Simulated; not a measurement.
Crystal: MgBr2.

```
Br Mg
1.0
     3.81000    0.00000    0.00000
    -1.90500    3.29956    0.00000
     0.00000    0.00000    6.26000
Br Mg
2 1
Direct
  0.66667 0.33333 0.75000
  0.33333 0.66667 0.25000
  0.00000 0.00000 0.00000
```

Program: an electronic-structure code. Alike in all runs: task band structure; no spin polarisation; cell as given; k mesh 8 × 8 × 5; smearing fermi-dirac 0.05 eV; basis error allowed 0.002 eV/atom.

Q: Order these runs on this cell by their band gap on the k mesh, lowest first.
A. level PBEsol; potentials or basis all-electron LAPW, inner shells corrected to Dirac's equation; cutoff (eV) 174
B. level PBEsol; potentials or basis all-electron LAPW, non-relativistic; cutoff (eV) 174
C. level LDA; potentials or basis all-electron LAPW, scalar-relativistic; cutoff (eV) 175

A: C (3.94 eV), A (4.12 eV), B (4.44 eV).

Caveats: relativity is left out, which matters for the heavier elements (some runs).

A k mesh can miss the band edges.

Not every run made on this cell is shown here.

Timing: 3 timed runs behind this (inputs of 3 atoms) took 5.5 to 10 s of wall time each, on 2 threads of Arm Neoverse V2 or Intel Xeon 6975P-C (Granite Rapids). The hosts were shared, so the times are rough. The program was a development build.
